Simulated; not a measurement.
Structure optimisation: platinum, fcc

These are results of DFT, revPBE, plane waves (420 eV) with PAW, scalar-relativistic, not measurements. (PAW data from PBE, frozen cores regenerated.)

k-point mesh 14×14×14, Fermi-Dirac smearing 0.1 eV, no spin polarisation. Cell and atoms relax.

Starting structure:

```
Pt
1.0
     0.00000    1.96155    1.96155
     1.96155    0.00000    1.96155
     1.96155    1.96155    0.00000
Pt
1
Direct
  0.00000 0.00000 0.00000
```

What cell does the relaxation end in?

Fm-3m with a = 3.988 Å; 15.85 Å³ per atom against 15.09 at the start (5.0 %).

How much energy does the relaxation gain?

29.3 meV per atom.

Timing: a run of the revPBE relaxation behind this took 3 s of wall time on 4 threads (processor not recorded). The program was a development build.
